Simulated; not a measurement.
Input and command of a plane-wave DFT calculation:

```yaml
crystal:
  lattice:
    - [3.2822303335, 0.0, 0.0]
    - [0.0, 3.2822303335, 0.0]
    - [0.0, 0.0, 3.2822303335]
  atoms:
    - { symbol: Zr, position: [0.5, 0.5, 0.5] }
    - { symbol: Os, position: [0.0, 0.0, 0.0] }
basis:
  ecutwfc: 420
kpoints:
  mp_grid: { grid: [14, 14, 14] }
  band_path:
    path:
      - [[0.0, 0.0, 0.0], [0.0, 0.5, 0.0], [0.5, 0.5, 0.0], [0.0, 0.0, 0.0], [0.5, 0.5, 0.5], [0.0, 0.5, 0.0]]
      - [[0.5, 0.5, 0.5], [0.5, 0.5, 0.0]]
    npoints: 10
hamiltonian:
  xc: pbe
scf:
  occupations: { method: gaussian, width: 0.1 }
output:
  forces: true
  stress: true
  eigenvalues: true
  populations: true
  dos: { projected: true, de: 0.02 }
  bader: false
  write_density: true
  write_potential: true
  elf: true
  volumetric_format: npy
magnetization:
  noncollinear: true
  spin_orbit: true
```

```bash
dft run input.yaml --threads 1 --pin off --max-ram 2560MiB --backend cpu --events-out ev --progress --plain --runs-dir out
```

Processor: Arm Neoverse V1, 1 thread, on a host shared with other jobs.

How long does it run, and how much memory does it take?

About 41 s on 1 thread of Arm Neoverse V1 (shared host), peak memory 0.57 GiB. It solves 36 bands at 120 k points (the mesh reduced by the symmetry that the task leaves, which can be less than the crystal's) with about 739 plane waves, in 7 SCF iterations.
